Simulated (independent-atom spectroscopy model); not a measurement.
Simulated for a thin foil from relativistic binary-encounter-Bethe cross sections with tabulated yields, Coster-Kronig feeding and branching; no absorption or detector response. Only a fixed set of main lines is modelled (Kα, Kβ; from Sc Lℓ, Lη, Lα, Lβ1-4,6,15, Lγ1-3; from Gd Mα and Mβ, which are rough), and Siegbahn partners within 80 eV are merged at their weighted mean. Lines under 0.5 % are left out. Conditions: 300 keV beam, spectrum up to 40 keV.

Q: Which composition gives this spectrum?

```
energy (keV)  relative intensity
       2.377                 1.3
       2.696                34.6
       2.834                12.6
       2.905                 3.7
       2.906                 2.9
       3.001                 2.3
       3.112                 1.1
       3.144                0.86
       3.286               100.0
       3.364                0.50
       3.487                39.2
       3.559                10.2
       3.608                0.74
       3.714                11.0
       3.922                 4.4
       4.160                 2.0
      20.074                 5.0
      20.216                 9.4
      22.715                 2.5
      24.002                11.8
      24.210                22.2
      27.263                 6.2
      27.862                 1.1
```

In this model the signal per atom, relative to the largest, is 1.00 for the peak at 2.696, 0.963 for the peak at 3.286.

A. In₃Rh
B. InRh
C. InRh₃
D. In₂Rh

A: A. Assignments: 2.377 Rh Lℓ, 2.696 Rh Lα1,2, 2.834 Rh Lβ1, 2.905 In Lℓ, 2.906 Rh Lβ3,4, 3.001 Rh Lβ2,15, 3.112 In Lη, 3.144 Rh Lγ1, 3.286 In Lα1,2, 3.364 Rh Lγ2,3, 3.487 In Lβ1, 3.559 In Lβ3,4, 3.608 In Lβ6, 3.714 In Lβ2,15, 3.922 In Lγ1, 4.160 In Lγ2,3, 20.074 Rh Kα2, 20.216 Rh Kα1, 22.715 Rh Kβ1,3, 24.002 In Kα2, 24.210 In Kα1, 27.263 In Kβ1,3, 27.862 In Kβ2. Intensity over signal per atom gives Rh 34.6/1.00 ≈ 35, In 100.0/0.963 ≈ 100, in the ratio 1 : 3.
